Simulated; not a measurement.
The system is TiPd.

```
Pd Ti
1.0
     2.81471    0.00000    0.00000
     0.00000    2.81471    0.00000
     0.00000    0.00000    3.86576
Pd Ti
1 1
Direct
  0.50000 0.50000 0.50000
  0.00000 0.00000 0.00000
```

The cell comes from a database or a generator and needn't be the stable form of this composition.

```yaml
Program: an electronic-structure code
Task: relaxation of cell and atoms
Functional: HSEsol
Potentials_or_basis: built-in PAW
Cutoff: "420 eV (not typed: the program's choice for these potentials)"
k_mesh: 5 × 5 × 4
Occupations: fermi-dirac, width 0.05 eV
Spin: no spin polarisation
```

At the start: volume 15.31 Å³/atom.

Task: How do energy, volume and symmetry change on relaxing?

Result: It ends after 6 steps and the volume is 14.77 Å³/atom (-3.5 %); space group P4/mmm (No. 123, to 0.05 Å).

The path:
```csv
step,energy change (eV),largest force (eV/Å),volume (Å³)
1,0.0000,0.0000,30.63
2,-0.0084,0.0000,28.69
3,-0.0232,0.0000,29.60
4,-0.0234,0.0000,29.54
5,-0.0234,0.0000,29.54
6,-0.0223,0.0000,29.54
```

Final structure:
```cif
data_structure
_symmetry_space_group_name_H-M 'P 1'
_symmetry_Int_Tables_number 1
_cell_length_a 2.7648
_cell_length_b 2.7648
_cell_length_c 3.8649
_cell_angle_alpha 90.000
_cell_angle_beta 90.000
_cell_angle_gamma 90.000
_cell_volume 29.54
loop_
_atom_site_label
_atom_site_type_symbol
_atom_site_fract_x
_atom_site_fract_y
_atom_site_fract_z
_atom_site_occupancy
Pd1 Pd 0.50000 0.50000 0.50000 1
Ti1 Ti 0.00000 0.00000 0.00000 1
```

Caveat: the k mesh is coarse (spacing up to 0.45 Å⁻¹), so the values aren't converged, least of all with exact exchange; the plane-wave basis is chosen anew once the cell has moved, so the energies of steps on either side of that aren't comparable; the PAW data sets come from PBE, with cores solved anew for the run's functional, which leaves a small shift of forces and pressure.

The HSEsol cell relaxation behind this (2 atoms in its input) needed 95 s of wall time on one NVIDIA H100 GPU, with 2 threads of AMD EPYC 7R13 (Zen 3). The host was shared, so the time is rough. The program was a development build.
